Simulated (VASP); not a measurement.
# ZrH2 (Fm-3m) in VASP: a series of runs

One crystal, ZrH2, is run at these levels: TPSS, optB88-vdW; tasks: electric field gradients, core levels.

All numbers are computed with VASP 6.6.1; they aren't measurements. Logs are shortened: lines on timing, memory, paths and dates and some standing lists are left out, and cuts for length are marked.

### Step 1. Starting point

Symmetry: Fm-3m, No. 225, cubic system. Conventional cell: a = 4.818 Å, b = 4.818 Å, c = 4.818 Å, α = 90.00°, β = 90.00°, γ = 90.00°. Zr (site symmetry m-3m) has 8 H at 2.09 Å as nearest neighbours. Around H (site symmetry -43m) lie 4 Zr at 2.09 Å.

The cell is a database's computed one.

### Step 2. Electric field gradients, TPSS, spin-orbit coupling, no magnetisation (volume scaled by 0.88)

Contents of INCAR:

```
ALGO     = Normal         # electronic algorithm
EDIFF    = 1E-8           # SCF threshold, eV
ENCUT    = 520            # plane-wave cutoff, eV
GGA_COMPAT= False        
ISIF     = 2              # what is computed and relaxed
ISMEAR   = 0              # smearing method
LASPH    = True           # aspherical terms in the spheres
LCHARG   = False          # write CHGCAR
LEFG     = True         
LMAXMIX  = 4              # l up to which the mixer works
LMIXTAU  = True         
LNONCOLLINEAR= True           # non-collinear magnetism
LORBIT   = 11             # projections on sites
LREAL    = False          # projectors in reciprocal space
LSORBIT  = True           # spin-orbit coupling
LWAVE    = False          # write WAVECAR
MAGMOM   = 0 0 0 0 0 0 0 0 0 # initial moments
METAGGA  = TPSS           # meta-GGA
NELM     = 80             # most SCF steps
PREC     = Accurate       # precision mode
SIGMA    = 0.1            # smearing width, eV
```

Contents of KPOINTS:

```
k-points
0
Gamma
  7 7 7
```

Contents of POSCAR:

```
ZrH2
1.0
    0.0000000000      2.3087217010      2.3087217010
    2.3087217010      0.0000000000      2.3087217010
    2.3087217010      2.3087217010      0.0000000000
Zr H
1 2
Direct
    0.0000000000      0.0000000000      0.0000000000
    0.2500000000      0.2500000000      0.2500000000
    0.7500000000      0.7500000000      0.7500000000
```

Potentials or basis: VASP PAW PBE potentials, release 64 (Zr_sv, H).

The run is started by

```console
$ cat potpaw_PBE.64/Zr_sv/POTCAR potpaw_PBE.64/H/POTCAR > POTCAR
$ mpirun -np 1 vasp_ncl > vasp.out
```

OUTCAR:

```text
EDIFF = 1E-8
   ENCUT = 520
   ISIF = 2
   ISMEAR = 0
   LASPH = True
   LNONCOLLINEAR = True
   LORBIT = 11
   LREAL = False
   LSORBIT = True
   METAGGA = TPSS
   NELM = 80
   PREC = Accurate

 ion  position               nearest neighbor table
   1  0.000  0.000  0.000-   2 2.00   3 2.00   3 2.00   3 2.00   3 2.00   2 2.00   2 2.00   2 2.00

   2  0.250  0.250  0.250-   1 2.00   1 2.00   1 2.00   1 2.00
   3  0.750  0.750  0.750-   1 2.00   1 2.00   1 2.00   1 2.00

  LATTYP: Found a face centered cubic cell.
 ALAT       =     4.6174434020

  Lattice vectors:

 A1 = (   0.0000000000,   2.3087217010,   2.3087217010)
 A2 = (   2.3087217010,   0.0000000000,   2.3087217010)
 A3 = (   2.3087217010,   2.3087217010,   0.0000000000)

Analysis of symmetry for initial positions (statically):
=====================================================================
 Subroutine PRICEL returns:
 Original cell was already a primitive cell.

 Routine SETGRP: Setting up the symmetry group for a
 face centered cubic supercell.

 Subroutine GETGRP returns: Found 48 space group operations
 (whereof 48 operations were pure point group operations)
 out of a pool of 48 trial point group operations.

The static configuration has the point symmetry O_h .

Analysis of symmetry for dynamics (positions and initial velocities):
=====================================================================
 Subroutine PRICEL returns:
 Original cell was already a primitive cell.

 Routine SETGRP: Setting up the symmetry group for a
 face centered cubic supercell.

 Subroutine GETGRP returns: Found 48 space group operations
 (whereof 48 operations were pure point group operations)
 out of a pool of 48 trial point group operations.

The dynamic configuration has the point symmetry O_h .

Analysis of structural, dynamic, and magnetic symmetry:
=====================================================================
 Subroutine PRICEL returns:
 Original cell was already a primitive cell.

 Routine SETGRP: Setting up the symmetry group for a
 face centered cubic supercell.

 Subroutine GETGRP returns: Found 48 space group operations
 (whereof 48 operations were pure point group operations)
 out of a pool of 48 trial point group operations.

The overall configuration has the point symmetry O_h .

 Subroutine INISYM returns: Found 48 space group operations
 (whereof 48 operations are pure point group operations),
 and found     1 'primitive' translations

----------------------------------------------------------------------------------------

                                     Primitive cell

  volume of cell :      24.6119

  direct lattice vectors                    reciprocal lattice vectors
     0.000000000  2.308721701  2.308721701    -0.216570061  0.216570061  0.216570061
     2.308721701  0.000000000  2.308721701     0.216570061 -0.216570061  0.216570061
     2.308721701  2.308721701  0.000000000     0.216570061  0.216570061 -0.216570061

  length of vectors
     3.265025541  3.265025541  3.265025541     0.375110349  0.375110349  0.375110349

  position of ions in fractional coordinates (direct lattice)
     0.000000000  0.000000000  0.000000000
     0.250000000  0.250000000  0.250000000
     0.750000000  0.750000000  0.750000000

  ion indices of the primitive-cell ions
   primitive index   ion index
                 1           1
                 2           2
                 3           3

----------------------------------------------------------------------------------------

 KPOINTS: k-points

Automatic generation of k-mesh.
 Grid dimensions read from file:
 generate k-points for:    7    7    7

 Generating k-lattice:

  Cartesian coordinates                     Fractional coordinates (reciprocal lattice)
    -0.030938580  0.030938580  0.030938580     0.142857143  0.000000000  0.000000000
[... 83 lines left out ...]
   LEPSILON=     F    determine dielectric tensor
   LRPA    =     F    only Hartree local field effects (RPA)
 Gauss-broadening in eV      SIGMA  =   0.10
  energy-cutoff  :      520.00
  volume of cell :       24.61
 maximum number of plane-waves:      1348
   NGX = 13   NGY = 13   NGZ = 13

 number of electron      14.0000001 magnetization      -0.0000000     -0.0000000     -0.0000000

 number of electron      14.0000001 magnetization       0.0000000     -0.0000000      0.0000000

 number of electron      14.0000001 magnetization       0.0000000      0.0000000      0.0000000

 number of electron      14.0000001 magnetization      -0.0000000     -0.0000000      0.0000000

 Free energy of the ion-electron system (eV)
  ---------------------------------------------------
  ext. energy  EPLUGINS =         0.00000000
  ---------------------------------------------------
  free energy    TOTEN  =       -26.10988024 eV

  energy without entropy =      -26.10443022  energy(sigma->0) =      -26.10715523

 E-fermi :   9.8584     XC(G=0): -11.9371

 val. band max:        9.8433180020   @ k =   0.1429   0.0000   0.0000
 cond. band min:       9.8788844976   @ k =   0.2857   0.0000   0.0000
 fundamental gap:      0.0355664956
 Fermi energy:         9.8584418112

 k-point     1 :       0.0000    0.0000    0.0000
  band No.  band energies     occupation
      1     -39.9010      1.00000
      2     -39.9010      1.00000
      3     -18.4721      1.00000
      4     -18.4721      1.00000
      5     -16.7113      1.00000
      6     -16.7113      1.00000
[... 489 lines left out ...]
     21      16.3779      0.00000
     22      16.3779      0.00000

------------------------ aborting loop because EDIFF is reached ----------------------------------------

  FORCE on cell =-STRESS in cart. coord.  units (eV):
  Direction    XX          YY          ZZ          XY          YZ          ZX
  --------------------------------------------------------------------------------------
  -------------------------------------------------------------------------------------
  Total        2.9837571      2.9837571      2.9837571      0.0000000      0.0000000     -0.0000000
  in kB      194.2358080    194.2358080    194.2358080      0.0000000      0.0000000     -0.0000000
  external PRESSURE =     194.2358080 kB  Pullay stress =       0.0000000 kB

 VOLUME and BASIS-vectors are now :
 -----------------------------------------------------------------------------
  energy-cutoff  :      520.00
  volume of cell :       24.61
      direct lattice vectors                 reciprocal lattice vectors
     0.000000000  2.308721701  2.308721701    -0.216570061  0.216570061  0.216570061
     2.308721701  0.000000000  2.308721701     0.216570061 -0.216570061  0.216570061
     2.308721701  2.308721701  0.000000000     0.216570061  0.216570061 -0.216570061

 POSITION                                       TOTAL-FORCE (eV/Angst)
 -----------------------------------------------------------------------------------
      0.00000      0.00000      0.00000         0.000000      0.000000      0.000000
      1.15436      1.15436      1.15436         0.000000      0.000000     -0.000000
      3.46308      3.46308      3.46308        -0.000000     -0.000000      0.000000
 -----------------------------------------------------------------------------------
    total drift:                               -0.000000      0.000000      0.000000

  FREE ENERGIE OF THE ION-ELECTRON SYSTEM (eV)
  ---------------------------------------------------
  free  energy   TOTEN  =       -26.1098802399 eV

  energy  without entropy=      -26.1044302190  energy(sigma->0) =      -26.10715523

 Electric field gradients (V/A^2)
---------------------------------------------------------------------
 ion       V_xx      V_yy      V_zz      V_xy      V_xz      V_yz
---------------------------------------------------------------------
   1      -0.000    -0.000    -0.000    -0.000    -0.000    -0.000
   2      -0.000    -0.000    -0.000    -0.002    -0.002    -0.002
   3      -0.000    -0.000     0.000    -0.002    -0.002    -0.002
---------------------------------------------------------------------

 Electric field gradients after diagonalization (V/A^2)
 (convention: |V_zz| > |V_xx| > |V_yy|)
----------------------------------------------------------------------
 ion       V_xx      V_yy      V_zz     asymmetry (V_yy - V_xx)/ V_zz
----------------------------------------------------------------------
   1       0.000     0.000    -0.000       0.000
   2       0.002     0.002    -0.004       0.000
   3       0.002     0.002    -0.004       0.000
----------------------------------------------------------------------

           NMR quadrupolar parameters

 Cq : quadrupolar parameter    Cq=e*Q*V_zz/h
 eta: asymmetry parameters     (V_yy - V_xx)/ V_zz
 Q  : nuclear electric quadrupole moment in mb (millibarn)
----------------------------------------------------------------------
 ion       Cq(MHz)       eta       Q (mb)
----------------------------------------------------------------------
   1      -0.000       0.000       1.000
   2      -0.000       0.000       1.000
   3      -0.000       0.000       1.000
----------------------------------------------------------------------

 Spin-Orbit-Coupling matrix elements

 Ion:    1  E_soc:     -0.1409290
 l=   1
     0.0000000    -0.0222798    -0.0222798
    -0.0222798     0.0000000    -0.0222798
    -0.0222798    -0.0222798     0.0000000
 l=   2
     0.0000000    -0.0002697     0.0000000    -0.0002697    -0.0009387
    -0.0002697     0.0000000    -0.0007040    -0.0002697    -0.0002347
     0.0000000    -0.0007040     0.0000000    -0.0007040     0.0000000
    -0.0002697    -0.0002697    -0.0007040     0.0000000    -0.0002347
    -0.0009387    -0.0002347     0.0000000    -0.0002347     0.0000000
 l=   3
     0.0000000     0.0000000     0.0000000     0.0000000     0.0000000     0.0000000     0.0000000
     0.0000000     0.0000000     0.0000000     0.0000000     0.0000000     0.0000000     0.0000000
     0.0000000     0.0000000     0.0000000     0.0000000     0.0000000     0.0000000     0.0000000
     0.0000000     0.0000000     0.0000000     0.0000000     0.0000000     0.0000000     0.0000000
[... 29 lines left out ...]
 l=   2
     0.0000000     0.0000000     0.0000000     0.0000000     0.0000000
     0.0000000     0.0000000     0.0000000     0.0000000     0.0000000
     0.0000000     0.0000000     0.0000000     0.0000000     0.0000000
     0.0000000     0.0000000     0.0000000     0.0000000     0.0000000
     0.0000000     0.0000000     0.0000000     0.0000000     0.0000000
 l=   3
     0.0000000     0.0000000     0.0000000     0.0000000     0.0000000     0.0000000     0.0000000
     0.0000000     0.0000000     0.0000000     0.0000000     0.0000000     0.0000000     0.0000000
     0.0000000     0.0000000     0.0000000     0.0000000     0.0000000     0.0000000     0.0000000
     0.0000000     0.0000000     0.0000000     0.0000000     0.0000000     0.0000000     0.0000000
     0.0000000     0.0000000     0.0000000     0.0000000     0.0000000     0.0000000     0.0000000
     0.0000000     0.0000000     0.0000000     0.0000000     0.0000000     0.0000000     0.0000000
     0.0000000     0.0000000     0.0000000     0.0000000     0.0000000     0.0000000     0.0000000

 total charge

# of ion       s       p       d       tot
------------------------------------------
    1        2.155   6.014   1.733   9.903
    2        0.622   0.019   0.000   0.641
    3        0.622   0.019   0.000   0.641
--------------------------------------------------
tot          3.400   6.052   1.733  11.185

 magnetization (x)

# of ion       s       p       d       tot
------------------------------------------
    1       -0.000   0.000  -0.000  -0.000
    2       -0.000  -0.000   0.000  -0.000
    3        0.000  -0.000   0.000   0.000
--------------------------------------------------
tot         -0.000  -0.000  -0.000  -0.000

 magnetization (y)

# of ion       s       p       d       tot
------------------------------------------
    1        0.000   0.000   0.000   0.000
    2       -0.000   0.000   0.000  -0.000
    3        0.000   0.000   0.000   0.000
--------------------------------------------------
tot          0.000   0.000   0.000   0.000

 magnetization (z)

# of ion       s       p       d       tot
------------------------------------------
    1        0.000   0.000   0.000   0.000
    2        0.000   0.000   0.000   0.000
    3        0.000   0.000   0.000   0.000
--------------------------------------------------
tot          0.000   0.000   0.000   0.000
```

Run time: 2 min. Hardware: 1 thread of AMD EPYC 9R45 (Zen 5), shared host; peak memory 0.2 GiB.

Results:

```yaml
Free_energy: -26.1099 eV
Pressure: 19.4 GPa
Valence_electrons_inside_the_program's_atomic_spheres: Zr 9.90; H 0.64
```

Electric field gradients, principal values (V/Å²):
| atom | Vxx | Vyy | Vzz |
| --- | --- | --- | --- |
| 1 Zr | 0.000 | 0.000 | 0.000 |
| 2 H | 0.002 | 0.002 | -0.004 |
| 3 H | 0.002 | 0.002 | -0.004 |

Caveat: the PAW data sets were made with another functional, which shifts forces and pressure a little.

[end of part 1 of 2]
